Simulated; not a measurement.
Two inputs for Ge3N4

This input was run with an electronic-structure code:

```yaml
crystal:
  lattice:
    - [-3.4326, 3.4326, 3.4326]
    - [3.4326, -3.4326, 3.4326]
    - [3.4326, 3.4326, -3.4326]
  atoms:
    - { symbol: Ge, position: [0.25, 0.125, 0.875] }
    - { symbol: Ge, position: [0.875, 0.25, 0.125] }
    - { symbol: Ge, position: [0.75, 0.375, 0.625] }
    - { symbol: Ge, position: [0.625, 0.75, 0.375] }
    - { symbol: Ge, position: [0.125, 0.875, 0.25] }
    - { symbol: Ge, position: [0.375, 0.625, 0.75] }
    - { symbol: "N", position: [0.5552, 0.5552, 0.5552] }
    - { symbol: "N", position: [0.4448, 0.5, 0.0] }
    - { symbol: "N", position: [0.5, 0.0, 0.9448] }
    - { symbol: "N", position: [0.0, 0.4448, 0.5] }
    - { symbol: "N", position: [0.9448, 0.5, 0.0] }
    - { symbol: "N", position: [0.0552, 0.0552, 0.0552] }
    - { symbol: "N", position: [0.0, 0.9448, 0.5] }
    - { symbol: "N", position: [0.5, 0.0, 0.4448] }
kpoints:
  mp_grid: { grid: [6, 6, 6] }
scf:
  occupations: { method: fermi_dirac, width: 0.02 }
hamiltonian:
  xc: pbe
  pseudopotentials: { kind: paw }
output:
  forces: true
  stress: true
  populations: true
  efg:
    quadrupole_moments_barn: { Ge: -0.196, "N": 0.02044 }
    contact_densities: true
  write_density: true
  write_potential: true
  elf: true
  volumetric_format: npy
basis:
  ecutwfc: "550 eV"
```

```sh
dft run input.yaml --threads 4 --pin off --max-ram 8192MiB --backend cpu --events-out ev --progress --plain --runs-dir out
```

It converged. Of its output the block on the nuclei alone is shown, without the SCF iterations, energies, forces and stress (one atom of each set):

```
--- PAW observables at the nuclei: V_zz in 10²¹ V/m², potentials from the cell's mean, atoms counted from 1 ---
  atom   1  Ge V_zz =    +0.105438   η = 0.0000   by run symmetry: allowed   C_q = -0.4997 MHz
            electrostatic potential = -4323.147625 V   contact ρ = 210220.997946 e/Å³
  atom   7  N  V_zz =    -8.758335   η = 0.0000   by run symmetry: allowed   C_q = -4.3287 MHz
            electrostatic potential = -517.387506 V   contact ρ = 1413.274778 e/Å³
```

Task: Can these gradients be trusted, and how do they compare with a run on standard settings?

Result: They agree with the standard run. Against the standard input the change is `basis.ecutwfc`: not typed → 550 eV. A site carries the number of its first atom; V_zz in 10²¹ V/m².

| site | V_zz standard | η standard | V_zz here | η here |
| --- | --- | --- | --- | --- |
| Ge | 0.11 | 0.00 | 0.11 | 0.00 |
| N | -8.73 | 0.00 | -8.76 | 0.00 |

No V_zz moves by more than 0.03. SCF iterations: 7 and 6.

Time and hardware: of two timed runs behind this (inputs of 14 atoms), the shorter took 8.7 s of wall time and the longer 12 s, on 4 threads of Arm Neoverse V1. The hosts were shared with other jobs. The program was a development build.
